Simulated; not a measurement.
# CrB2 (P6/mmm): further runs

One crystal, CrB2, is run at these levels: PBEsol; tasks: single point, equation of state.

All numbers are computed with an electronic-structure code; they aren't measurements. Logs are shortened: lines on timing, memory, paths and dates and some standing lists are left out, and cuts for length are marked.

### Step 1. The structure

It takes space group P6/mmm (No. 191, hexagonal). Conventional cell: a = 2.970 Å, b = 2.970 Å, c = 3.070 Å, α = 90.00°, β = 90.00°, γ = 120.00°. Cr (site symmetry 6/mmm) has 12 B at 2.30 Å as nearest neighbours. B (site symmetry -6m2) has 3 B at 1.71 Å as nearest neighbours.

### Step 2. Single point, PBEsol, collinear spin, ferromagnetic start, 7.35 Å³/atom (volume scaled by 0.94)

The input, input.yaml:

```yaml
crystal:
  lattice:
    - [2.9093707429, 0.0, 0.0]
    - [-1.4546853714, 2.5195889723, 0.0]
    - [0.0, 0.0, 3.0073293538]
  atoms:
    - { symbol: Cr, position: [0.0, 0.0, 0.0], spin: 3.0 }
    - { symbol: B, position: [0.6666666667, 0.3333333333, 0.5] }
    - { symbol: B, position: [0.3333333333, 0.6666666667, 0.5] }
hamiltonian:
  xc: pbesol
  pseudopotentials: { kind: paw }
magnetization:
  spin_polarized: true
kpoints:
  mp_grid: { grid: [10, 10, 9] }
scf:
  occupations: { method: fermi_dirac, width: 0.05 }
output:
  forces: true
  stress: true
  eigenvalues: true
```

Potentials or basis: built-in PAW.

The run is started by

```
$ dft run input.yaml --threads 2 --pin off --max-ram 5632MiB --backend cpu --events-out ev --progress --plain --runs-dir out
```

What it wrote:

```text
Warning: RAYON_NUM_THREADS=2 ignored (pool sized by the plan → 2); use --threads N
Engine: dft, x86_64-unknown-linux-gnu
Pseudopotentials: kind: paw
Pseudopotential: Cr, paw, valence charge 14, recommended cutoff 420 eV (normal), Cr.paw
Pseudopotential: B, paw, valence charge 3, recommended cutoff 420 eV (normal), B.paw
Functional definition: PBEsol
  exchange = pbesol_x
  correlation = pbesol_c
Crystal: 3 atoms, lattice volume = 22.045 Å³
Basis set: ecut = 420 eV, 407 PW (Γ), exchange–correlation on 40×40×48 points (8 copies of the dense FFT grid, shifted against one another)
Bands: 16, of which v1, the nominal top of the filled ones, is band 10 counted from 1 (9 counted from 0)
Symmetry: 24 space group operations
Space group: P6/mmm (ITA 191), of the structure as read, at distance tolerance 2.8e-5 Å
Magnetic group: BNS 191.233 (UNI 1463), of the structure as read, at distance tolerance 2.8e-5 Å
k-points: 70 of 900
Non-local potential: Cr, projectors of the file, l = 0: 3, l = 1: 2, l = 2: 3, l = 3: 1
Non-local potential: B, projectors of the file, l = 0: 2, l = 1: 2, l = 2: 1
PAW form: soft (Blöchl's): semilocal exchange-correlation on the pseudo side does not see the compensation charge
PAW frozen core: Cr, regenerated for the run's functional, and the local potential with it (the file was generated under x = pbe(κ = 0.804, μ = 0.2195149727645171), c = pbe(β = 0.06672455060314922))
PAW frozen core: B, regenerated for the run's functional, and the local potential with it (the file was generated under x = pbe(κ = 0.804, μ = 0.2195149727645171), c = pbe(β = 0.06672455060314922))
PAW one-centre angular grid: Cr, 590 points (default); XC on 64 Gauss nodes
PAW one-centre angular grid: B, 110 points (default); XC on 64 Gauss nodes
Initial density: superposition of atomic densities (chi_scale 0.1, normalization cell)
Starting moments: Σ|m| = 3 μB on 1 of 3 sites
Initial wavefunctions: pseudopotential atomic-orbital guess
Functional: x = pbesol(κ = 0.804, μ = 0.12345679012345678), c = pbesol(β = 0.046)
SCF iter   1: F=—  HF=-3662.422961 eV  |F-HF|=—  |Δ(HF+E_count)|=         —  Δρ=2.84e-1 (↑2.84e-1 ↓7.19e-2)  dr2=2.30e1  dr2_m=4.51e0  M=0.401 μB ∫|m|=0.415 μB  β_m=0.30  ethr=3.10e-3  ⟨swp⟩=4.2  Hψ=9753  notcnv=0
Mixer restart at iter 1: flushing history
preconditioner: auto → none  [metal: Δε(μ)=0.019 eV  Ē_g=11.603 eV  σ=0.050 eV  W_gap=0.10  n_scr=8 (ndim 8)  ℏωp=27.4 eV  f_vac=0.000  D(μ)=1.81/eV (n_scr^D=20)  sad-step TF]
SCF iter   2: F=—  HF=-3657.567046 eV  |F-HF|=—  |Δ(HF+E_count)|=    4.86e0  Δρ=1.49e-1 (↑1.49e-1 ↓5.55e-2)  dr2=6.36e0  dr2_m=1.61e0  M=0.615 μB ∫|m|=0.622 μB  β_m=0.46  ethr=3.10e-3  ⟨swp⟩=3.0  Hψ=6085  notcnv=0  defer=72
SCF iter   3: F=—  HF=-3655.162072 eV  |F-HF|=—  |Δ(HF+E_count)|=    2.40e0  Δρ=2.39e-2 (↑2.39e-2 ↓1.66e-2)  dr2=1.14e-1  dr2_m=1.79e-2  M=1.025 μB ∫|m|=1.056 μB  β_m=0.55  ethr=3.10e-3  ⟨swp⟩=3.1  Hψ=5237  notcnv=0  defer=61
SCF iter   4: F=—  HF=-3655.516904 eV  |F-HF|=—  |Δ(HF+E_count)|=   3.55e-1  Δρ=1.48e-2 (↑7.22e-3 ↓1.48e-2)  dr2=6.23e-2  dr2_m=1.21e-2  M=0.959 μB ∫|m|=1.000 μB  β_m=0.61  ethr=5.72e-4  ⟨swp⟩=2.1  Hψ=5384  notcnv=0  defer=69
SCF iter   5: F=—  HF=-3655.621688 eV  |F-HF|=—  |Δ(HF+E_count)|=   1.05e-1  Δρ=9.57e-3 (↑7.62e-3 ↓9.57e-3)  dr2=2.09e-3  dr2_m=1.46e-2  M=0.905 μB ∫|m|=0.938 μB  β_m=0.80  ethr=3.11e-4  ⟨swp⟩=3.0  Hψ=4222  notcnv=0  defer=70
SCF iter   6: F=—  HF=-3655.641985 eV  |F-HF|=—  |Δ(HF+E_count)|=   2.03e-2  Δρ=3.31e-3 (↑7.64e-4 ↓3.31e-3)  dr2=2.52e-3  dr2_m=6.74e-4  M=0.867 μB ∫|m|=0.891 μB  β_m=0.75  ethr=1.05e-5  ⟨swp⟩=2.1  Hψ=4922  notcnv=0  defer=73
SCF iter   7: F=—  HF=-3655.642081 eV  |F-HF|=—  |Δ(HF+E_count)|=   9.58e-5  Δρ=1.97e-3 (↑1.97e-3 ↓1.33e-3)  dr2=1.05e-4  dr2_m=5.46e-4  M=0.848 μB ∫|m|=0.867 μB  β_m=0.87  ethr=1.05e-5  ⟨swp⟩=2.4  Hψ=3675  notcnv=0  defer=74
SCF iter   8: F=—  HF=-3655.642011 eV  |F-HF|=—  |Δ(HF+E_count)|=   6.94e-5  Δρ=3.31e-4 (↑3.31e-4 ↓1.61e-4)  dr2=9.84e-6  dr2_m=9.74e-6  M=0.837 μB ∫|m|=0.854 μB  β_m=0.83  ethr=5.23e-7  ⟨swp⟩=1.6  Hψ=3020  notcnv=0  defer=74
SCF iter   9: F=—  HF=-3655.642014 eV  |F-HF|=—  |Δ(HF+E_count)|=   2.79e-6  Δρ=1.35e-4 (↑1.05e-4 ↓1.35e-4)  dr2=1.13e-5  dr2_m=3.22e-7  M=0.837 μB ∫|m|=0.854 μB  β_m=0.91  ethr=4.92e-8  ⟨swp⟩=2.3  Hψ=3617  notcnv=0  defer=74
SCF iter  10: F=—  HF=-3655.642014 eV  |F-HF|=—  |Δ(HF+E_count)|=   8.64e-8  Δρ=4.85e-5 (↑4.85e-5 ↓6.92e-6)  dr2=3.00e-7  dr2_m=1.28e-7  M=0.835 μB ∫|m|=0.852 μB  β_m=0.88  ethr=4.92e-8  ⟨swp⟩=2.2  Hψ=3057  notcnv=0  defer=74
SCF iter  11: F=—  HF=-3655.642014 eV  |F-HF|=—  |Δ(HF+E_count)|=   1.47e-8  Δρ=7.79e-6 (↑7.79e-6 ↓6.29e-6)  dr2=3.08e-8  dr2_m=3.57e-9  M=0.835 μB ∫|m|=0.852 μB  β_m=0.94  ethr=1.50e-9  ⟨swp⟩=2.4  Hψ=3607  notcnv=0  defer=74
SCF iter  12: F=-3655.642014 eV  HF=-3655.642014 eV  |F-HF|=1.83e-10  |Δ(HF+E_count)|=   4.48e-9  Δρ=7.32e-7 (↑7.32e-7 ↓6.69e-7)  dr2=2.23e-10  dr2_m=2.86e-11  M=0.835 μB ∫|m|=0.852 μB  ethr=1.54e-10  ⟨swp⟩=3.9  Hψ=8118  notcnv=0
SCF 1 converged in 12 iterations: F = -3655.642014 eV  dr2 = 2.23e-10
SCF converged after 12 iterations
Magnetization: 0.8350 μB (10.4175 up, 9.5825 down)
Absolute magnetization: 0.8518 μB (∫|ρ↑−ρ↓|, with the PAW one-centre terms)
Spin contamination: 0.0087 ħ² per cell (⟨S²⟩ above its minimum at these occupations)
Per-site moments (μB) at R_I (Å): [(0.7608995487856064, 0.9299553216654335), (-0.0015905858593210458, 0.692886967393308), (-0.00159058585932105, 0.692886967393308)]
Free energy (F): -3655.642014 eV
Harris-Foulkes:  -3655.642014 eV  (|F-HF|=1.83e-10)
Internal energy: -3655.623817 eV  (E = F + TS)
E sigma→0 (E₀):  -3655.632915 eV
Entropy (-TS):   -0.018197 eV (-6.066 meV/atom)
Fermi energy:    17.642497 eV
--- Per-component energies (eV) ---
  E_band       = -118.980341
  E_kinetic    = 450.031632
  E_local      = -1412.027593  (includes V_loc(G=0)·N_el)
  E_nonlocal   = 103.999011
  E_hartree    = 621.738786
  E_xc         = -206.146175
  E_vxc        = -258.434893  (∫ρ·V_xc dr)
  E_paw        = -1319.391263  (= ΣΔE_a)
  E_vpaw       = -246.026207  (= ΣTr[D̂ρ^β])
  E_aug_tail   = 0.000370  (compensation charges beyond the density's cutoff)
  E_ewald      = -1894.018008
  E_core_change = 0.189421  (= ΣΔE_core)
  E_smearing   = -0.018197  (= −TS)
  E_closure    = 0.000000  (closes the sum)
  Σ components = -3655.642014   (vs F -3655.642014, Δ=0.00e0)
--- Forces (eV/Å), atoms counted from 1 ---
  atom   1  Cr    -0.00000000     0.00000000     0.00000000
  atom   2  B      0.00000000    -0.00000000     0.00000000
  atom   3  B     -0.00000000    -0.00000000     0.00000000
  max |Σ_I F_I| component: 9.25e-17 eV/Å
--- Stress (GPa, compression-positive) ---
        8.153890      -0.000000       0.000000
       -0.000000       8.153890      -0.000000
        0.000000      -0.000000      -2.151839
  P = ⅓ Tr σ = 4.7186 GPa (47.186 kbar)
--- Band table (eV; the first three rows and the last of 140) ---
  k-point 0 ↑: bands = ["-54.6231", "-26.1701", "-25.9904", "-25.9904", "2.3644", "13.5369", "13.5369", "13.6964", "14.6444", "17.2612", "17.2612", "19.9294", "19.9294", "22.9856", "22.9856", "25.3089"]
  k-point 1 ↑: bands = ["-54.6219", "-26.1851", "-25.9891", "-25.9891", "2.5461", "12.6688", "13.6807", "13.6807", "15.3299", "16.9715", "16.9715", "19.6648", "19.6648", "23.5074", "23.5074", "25.1583"]
  k-point 2 ↑: bands = ["-54.6190", "-26.2231", "-25.9859", "-25.9859", "3.0665", "11.0746", "14.1046", "14.1046", "16.1018", "16.3747", "16.3747", "18.9439", "18.9439", "24.7575", "24.7575", "24.8337"]
  k-point 69 ↓: bands = ["-53.7166", "-25.3900", "-25.3478", "-25.2261", "7.5979", "8.6295", "10.5921", "12.8742", "13.2718", "18.9281", "19.7033", "20.2231", "20.7157", "21.2486", "23.9025", "28.8822"]
```

Run time: 4.9 s. Hardware: 2 threads of AMD EPYC (Zen 3), shared host; peak memory 0.35 GiB.

Results:

```yaml
Free_energy: -3655.6420 eV
Pressure: 4.7 GPa
Band_gap_on_the_k_mesh: none (metal or under the smearing width)
Net_moment: 0.84 μB per cell
Absolute_moment: 0.85 μB per cell
Site_moments: Cr +0.76; B -0.00 μB
```

Caveat: a cell with one magnetic atom can't hold antiferromagnetic order, which such compounds often take; the PAW data sets come from PBE, with cores solved anew for the run's functional, which leaves a small shift of forces and pressure.

### Step 3. Single point, PBEsol, collinear spin, ferromagnetic start, 7.50 Å³/atom (volume scaled by 0.96)

input.yaml, as its differences from that of step 2:

```diff
@@ -2,5 +2,5 @@
   lattice:
-    - [2.9093707429, 0.0, 0.0]
-    - [-1.4546853714, 2.5195889723, 0.0]
-    - [0.0, 0.0, 3.0073293538]
+    - [2.9298599443, 0.0, 0.0]
+    - [-1.4649299722, 2.5373331413, 0.0]
+    - [0.0, 0.0, 3.0285084273]
   atoms:
```

Potentials or basis: built-in PAW.

The run is started by

```
$ dft run input.yaml --threads 2 --pin off --max-ram 5632MiB --backend cpu --events-out ev --progress --plain --runs-dir out
```

Run time: 5.5 s. Hardware: 2 threads of AMD EPYC (Zen 3), shared host; peak memory 0.36 GiB.

It converged, with:

| Quantity | Value |
| --- | --- |
| Free energy | -3655.6468 eV |
| Pressure | -1.3 GPa |
| Band gap on the k mesh | none (metal or under the smearing width) |
| Net moment | 0.92 μB per cell |
| Absolute moment | 0.96 μB per cell |
| Site moments | Cr +0.85; B -0.00 μB |

Caveat: a cell with one magnetic atom can't hold antiferromagnetic order, which such compounds often take; the PAW data sets come from PBE, with cores solved anew for the run's functional, which leaves a small shift of forces and pressure.

### Step 4. Single point, PBEsol, collinear spin, ferromagnetic start, 7.66 Å³/atom (volume scaled by 0.98)

input.yaml, as its differences from that of step 3:

```diff
@@ -2,5 +2,5 @@
   lattice:
-    - [2.9298599443, 0.0, 0.0]
-    - [-1.4649299722, 2.5373331413, 0.0]
-    - [0.0, 0.0, 3.0285084273]
+    - [2.9500665135, 0.0, 0.0]
+    - [-1.4750332567, 2.5548325435, 0.0]
+    - [0.0, 0.0, 3.0493953523]
   atoms:
```

The run is started by

```
$ dft run input.yaml --threads 2 --pin off --max-ram 5632MiB --backend cpu --events-out ev --progress --plain --runs-dir out
```

Run time: 4.7 s. Hardware: 2 threads of AMD EPYC (Zen 3), shared host; peak memory 0.36 GiB.

It converged, with:

| Quantity | Value |
| --- | --- |
| Free energy | -3655.6349 eV |
| Pressure | -6.6 GPa |
| Band gap on the k mesh | none (metal or under the smearing width) |
| Net moment | 1.03 μB per cell |
| Absolute moment | 1.09 μB per cell |
| Site moments | Cr +0.96; B -0.01 μB |

Caveat: a cell with one magnetic atom can't hold antiferromagnetic order, which such compounds often take; the PAW data sets come from PBE, with cores solved anew for the run's functional, which leaves a small shift of forces and pressure.

### Step 5. Single point, PBEsol, collinear spin, ferromagnetic start, 7.82 Å³/atom

input.yaml, as its differences from that of step 4:

```diff
@@ -2,5 +2,5 @@
   lattice:
-    - [2.9500665135, 0.0, 0.0]
-    - [-1.4750332567, 2.5548325435, 0.0]
-    - [0.0, 0.0, 3.0493953523]
+    - [2.97, 0.0, 0.0]
+    - [-1.485, 2.5720954492, 0.0]
+    - [0.0, 0.0, 3.07]
   atoms:
@@ -22 +22,5 @@
   eigenvalues: true
+  write_density: true
+  write_potential: true
+  elf: true
+  volumetric_format: npy
```

The run is started by

```
$ dft run input.yaml --threads 2 --pin off --max-ram 5632MiB --backend cpu --events-out ev --progress --plain --runs-dir out
```

It took 5.6 s on 2 threads of AMD EPYC (Zen 3), shared host; peak memory 0.36 GiB.

The run converged. Its results:

```yaml
Free_energy: -3655.6086 eV
Pressure: -11.3 GPa
Band_gap_on_the_k_mesh: none (metal or under the smearing width)
Net_moment: 1.15 μB per cell
Absolute_moment: 1.22 μB per cell
Site_moments: Cr +1.08; B -0.01 μB
```

Caveat: a cell with one magnetic atom can't hold antiferromagnetic order, which such compounds often take; the PAW data sets come from PBE, with cores solved anew for the run's functional, which leaves a small shift of forces and pressure.

### Step 6. Single point, PBEsol, collinear spin, ferromagnetic start, 7.97 Å³/atom (volume scaled by 1.02)

input.yaml, as its differences from that of step 5:

```diff
@@ -2,5 +2,5 @@
   lattice:
-    - [2.97, 0.0, 0.0]
-    - [-1.485, 2.5720954492, 0.0]
-    - [0.0, 0.0, 3.07]
+    - [2.9896694474, 0.0, 0.0]
+    - [-1.4948347237, 2.5891296903, 0.0]
+    - [0.0, 0.0, 3.0903317183]
   atoms:
@@ -22,5 +22 @@
   eigenvalues: true
-  write_density: true
-  write_potential: true
-  elf: true
-  volumetric_format: npy
```

Potentials or basis: built-in PAW.

The run is started by

```
$ dft run input.yaml --threads 2 --pin off --max-ram 5632MiB --backend cpu --events-out ev --progress --plain --runs-dir out
```

Run time: 5 s. Hardware: 2 threads of AMD EPYC (Zen 3), shared host; peak memory 0.36 GiB.

Results (log left out):

* Free energy: -3655.5691 eV
* Pressure: -15.6 GPa
* Band gap on the k mesh: none (metal or under the smearing width)
* Net moment: 1.25 μB per cell
* Absolute moment: 1.34 μB per cell
* Site moments: Cr +1.19; B -0.01 μB

Caveat: a cell with one magnetic atom can't hold antiferromagnetic order, which such compounds often take; the PAW data sets come from PBE, with cores solved anew for the run's functional, which leaves a small shift of forces and pressure.

### Step 7. Single point, PBEsol, collinear spin, ferromagnetic start, 8.13 Å³/atom (volume scaled by 1.04)

input.yaml, as its differences from that of step 6:

```diff
@@ -2,5 +2,5 @@
   lattice:
-    - [2.9896694474, 0.0, 0.0]
-    - [-1.4948347237, 2.5891296903, 0.0]
-    - [0.0, 0.0, 3.0903317183]
+    - [3.0090834293, 0.0, 0.0]
+    - [-1.5045417147, 2.6059426919, 0.0]
+    - [0.0, 0.0, 3.1103993697]
   atoms:
```

The run is started by

```
$ dft run input.yaml --threads 2 --pin off --max-ram 5632MiB --backend cpu --events-out ev --progress --plain --runs-dir out
```

It took 5.5 s on 2 threads of AMD EPYC (Zen 3), shared host; peak memory 0.36 GiB.

The run converged. Its results:

| Item | Value |
| --- | --- |
| Free energy | -3655.5178 eV |
| Pressure | -19.4 GPa |
| Band gap on the k mesh | none (metal or under the smearing width) |
| Net moment | 1.34 μB per cell |
| Absolute moment | 1.45 μB per cell |
| Site moments | Cr +1.28; B -0.02 μB |

Caveat: a cell with one magnetic atom can't hold antiferromagnetic order, which such compounds often take; the PAW data sets come from PBE, with cores solved anew for the run's functional, which leaves a small shift of forces and pressure.

### Step 8. Single point, PBEsol, collinear spin, ferromagnetic start, 8.29 Å³/atom (volume scaled by 1.06)

input.yaml, as its differences from that of step 7:

```diff
@@ -2,5 +2,5 @@
   lattice:
-    - [3.0090834293, 0.0, 0.0]
-    - [-1.5045417147, 2.6059426919, 0.0]
-    - [0.0, 0.0, 3.1103993697]
+    - [3.0282500826, 0.0, 0.0]
+    - [-1.5141250413, 2.6225415005, 0.0]
+    - [0.0, 0.0, 3.1302113648]
   atoms:
```

The run is started by

```
$ dft run input.yaml --threads 2 --pin off --max-ram 5632MiB --backend cpu --events-out ev --progress --plain --runs-dir out
```

Wall time 5 s (2 threads of AMD EPYC (Zen 3), shared host); peak memory 0.36 GiB.

It converged, with:

```yaml
Free_energy: -3655.4561 eV
Pressure: -22.6 GPa
Band_gap_on_the_k_mesh: none (metal or under the smearing width)
Net_moment: 1.44 μB per cell
Absolute_moment: 1.58 μB per cell
Site_moments: Cr +1.39; B -0.02 μB
```

Caveat: a cell with one magnetic atom can't hold antiferromagnetic order, which such compounds often take; the PAW data sets come from PBE, with cores solved anew for the run's functional, which leaves a small shift of forces and pressure.

### Step 9. Equation of state, PBEsol, collinear spin, ferromagnetic start

Potentials or basis: built-in PAW.

No new run: the results of the series are fitted here.

Results:

```yaml
Equilibrium_volume: 7.47 Å³/atom
Bulk_modulus_at_fixed_shape_and_positions: 275 GPa
Pressure_derivative_of_the_bulk_modulus: 4.4
```

Energy against volume, from the lowest point:
```csv
volume (Å³/atom),energy (meV/atom)
7.348,1.59
7.505,0.00
7.661,3.95
7.817,12.74
7.974,25.89
8.130,42.99
8.286,63.57
```

Caveat: the cell was scaled at fixed shape and fractional positions, which overstates the stiffness of a crystal with free parameters, most of all of layers and chains.
